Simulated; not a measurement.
All numbers below come from DFT PBE, scalar-relativistic, plane waves, PAW. Settings: cutoff 420 eV, Γ-centred meshes spaced at most about 0.3 Å⁻¹, and about 0.25 Å⁻¹ or finer for metals (2π included), Gaussian smearing. Cells run with spin keep no moment; the others have no spin polarisation.

Each guess is relaxed in cell and atoms at zero pressure, on a coarse mesh first where it starts far from rest and then on a converged one. The steps can't lower the symmetry of the start, but it can rise. Energies are static (0 K, no zero-point motion).

This guess for TiGe2 isn't its lowest structure:

```cif
data_structure
_symmetry_space_group_name_H-M 'P6/mmm'
_symmetry_Int_Tables_number 191
_cell_length_a 4.2004
_cell_length_b 4.2004
_cell_length_c 3.4461
_cell_angle_alpha 90.000
_cell_angle_beta 90.000
_cell_angle_gamma 120.000
_cell_volume 52.65
loop_
_atom_site_label
_atom_site_type_symbol
_atom_site_symmetry_multiplicity
_atom_site_Wyckoff_symbol
_atom_site_fract_x
_atom_site_fract_y
_atom_site_fract_z
_atom_site_occupancy
Ti1 Ti 1 b 0.00000 0.00000 0.50000 1
Ge1 Ge 2 d 0.33333 0.66667 0.50000 1
```

Problem. Where does the relaxation end?

Solution. P6/mmm at 17.6 Å³/atom → P6/mmm at 18.1 Å³/atom. Conventional cell: a = 4.857 Å, c = 2.657 Å. Around Ti lie 2 Ti at 2.66 Å and 6 Ge at 2.80 Å; Ge is surrounded by 5 Ge at 2.66–2.80 Å and 3 Ti at 2.80 Å.

```cif
data_structure
_symmetry_space_group_name_H-M 'P6/mmm'
_symmetry_Int_Tables_number 191
_cell_length_a 4.8566
_cell_length_b 4.8566
_cell_length_c 2.6567
_cell_angle_alpha 90.000
_cell_angle_beta 90.000
_cell_angle_gamma 120.000
_cell_volume 54.27
loop_
_atom_site_label
_atom_site_type_symbol
_atom_site_symmetry_multiplicity
_atom_site_Wyckoff_symbol
_atom_site_fract_x
_atom_site_fract_y
_atom_site_fract_z
_atom_site_occupancy
Ti1 Ti 1 b 0.00000 0.00000 0.50000 1
Ge1 Ge 2 d 0.33333 0.66667 0.50000 1
```

Problem. Compare it with the lowest TiGe2 structure at this level.

Solution. It lies 0.64 eV/atom above the lowest of the 12 forms computed, a structure that the Crystallography Open Database (COD) lists. Space group Fddd (No. 70), orthorhombic, a = 5.071 Å, b = 8.661 Å, c = 8.828 Å. Around Ti lie 4 Ge at 2.64 Å, 6 Ge at 2.87–2.93 Å and 4 Ti at 3.34 Å; Ge is surrounded by 2 Ti at 2.64 Å, 2 Ge at 2.66 Å, 3 Ti at 2.87–2.93 Å, 3 Ge at 2.90–2.92 Å and 4 Ge at 3.34 Å. That form has 16.2 Å³/atom and no gap on its mesh, nor has the guess's end. Counting Ge atoms around Ti (those within 1.25 times the shortest such distance or 1.15 times the sum of covalent radii), the guess's end has Ti 6 and the lowest form has Ti 10.

Some types were kept out of the candidates beforehand, so the set may lack a known form.
